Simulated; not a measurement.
# CaF2 with Sb replacing Ca: Gradients around a point defect

Defect: Sb replacing Ca, cell charge +1, 24 atoms; a supercell of CaF2 (fluorite type, Fm-3m) built from a measured structure from the Crystallography Open Database (COD), with all atoms left at the host's positions.

Space group Fm-3m (No. 225); a = 10.9240 Å.

```
site  Wyckoff  site symmetry       x       y       z
  Sb       4a           m-3m  0.0000  0.0000  0.0000
 Ca2      24d           m.mm  0.2500  0.2500  0.0000
 Ca8       4b           m-3m  0.5000  0.5000  0.5000
  F9      32f            .3m  0.1250  0.1250  0.1250
 F12      32f            .3m  0.6250  0.3750  0.3750
```

One atom of each set is listed; the run and its k-mesh use a cell of 24 atoms with edges of 7.72, 7.72, 7.72 Å.

Level of theory: DFT, PBE, plane waves and PAW, scalar-relativistic, 420 eV cutoff, Γ-centred 3×3×3 k-points, Fermi–Dirac smearing 0.01 eV, cell charge +1.

V_zz is the principal component of the electric field gradient with the largest magnitude, η = (V_xx − V_yy)/V_zz and C_Q = eQV_zz/h.

Moments used: Q(121Sb) = -543.0 mb; Q(43Ca) = -40.80 mb. A dash for C_Q marks nuclei without such a moment.

Task: What gradients do the nuclei at and around the defect feel?

Result: The run is not spin-polarised.

| site | atoms alike | distance (Å) | V_zz (10²¹ V/m²) | η | C_Q (MHz) |
| --- | --- | --- | --- | --- | --- |
| Sb | 1 | 0.00 | 0.00 | – | 0 |
| F9 | 8 | 2.37 | 4.12 | 0.00 | – |
| Ca2 | 6 | 3.86 | -0.74 | 0.71 | 0.733 |
| F12 | 8 | 4.53 | -0.082 | 0.00 | – |
| Ca8 | 1 | 5.46 | 0.00 | – | 0 |

In the pure host every site is cubic and has no gradient, so all of these come from the defect and its images.

The impurity has 8 F at 2.37 Å, 12 Ca at 3.86 Å.

The defect repeats with the cell of 24 atoms, so it feels its images. Ca2, F12 and Ca8 lie about as near to a second image as to the first, so V_zz and η there (zeros too) aren't those beside a lone defect. A uniform background compensates the cell's charge. The neighbours have not yet relaxed around the defect (largest force 0.48 eV/Å), and relaxing can change the values around it severalfold.

Hardware: 1 thread of Arm Neoverse V1 (aarch64; 8 cores open to the job, memory cap 2.5 GiB, no GPU), a shared host with a load of 0.4 a core. Wall time 24 s, CPU time 24 s, peak memory 0.68 GiB.
